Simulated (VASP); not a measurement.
Set up this calculation in VASP 6.6.1, as the native input.

- Task: single point
- Functional: PBE
- Dispersion: D3(BJ)
- Potentials or basis: VASP PAW PBE potentials, release 64 (H, Br)
- Cutoff: 520 eV
- k mesh: 6 × 6 × 4
- Occupations: gaussian, width 0.02 eV
- Spin: no spin polarisation
- Dipole correction: no
- Further INCAR settings: ALGO = Normal; EDIFF = 1e-07; NBANDS = 16

The structure of HBr lies in POSCAR:

```
HBr
1.0
    3.2020470561     -2.6439661802      0.0000000000
    3.2020470561      2.6439661802      0.0000000000
    0.0000000000      0.0000000000      5.3362410658
H Br
2 2
Direct
    0.9486097493      0.0513902507      0.6875272115
    0.0513902507      0.9486097493      0.1875272115
    0.7525946182      0.2474053818      0.4914727985
    0.2474053818      0.7525946182      0.9914727985
```

The cell comes from a database or a generator and needn't be the stable form of this composition.

The input as run:

INCAR

```
ALGO = Normal
EDIFF = 1E-7
ENCUT = 520
GGA = PE
ISIF = 2
ISMEAR = 0
IVDW = 12
LASPH = T
LCHARG = F
LREAL = F
LWAVE = F
NBANDS = 16
NELM = 100
PREC = Accurate
SIGMA = 0.02
```

KPOINTS

```
k-points
0
Gamma
  6 6 4
```

Potentials or basis: VASP PAW PBE potentials, release 64 (H, Br).

Run with:

```bash
$ cat potpaw_PBE.64/H/POTCAR potpaw_PBE.64/Br/POTCAR > POTCAR
$ mpirun -np 1 vasp_std > vasp.out
```

Results of the run:

```
Pressure                   : 0.0 GPa
Largest force              : 0.007 eV/Å
Band gap on the k mesh     : 4.72 eV, direct
Dispersion energy per atom : -0.110 eV
```

Wall time 39 s on 1 thread of Intel(R) Xeon(R) Platinum 8375C CPU @ 2.90GHz (Ice Lake) (shared host), peak memory 0.22 GiB.
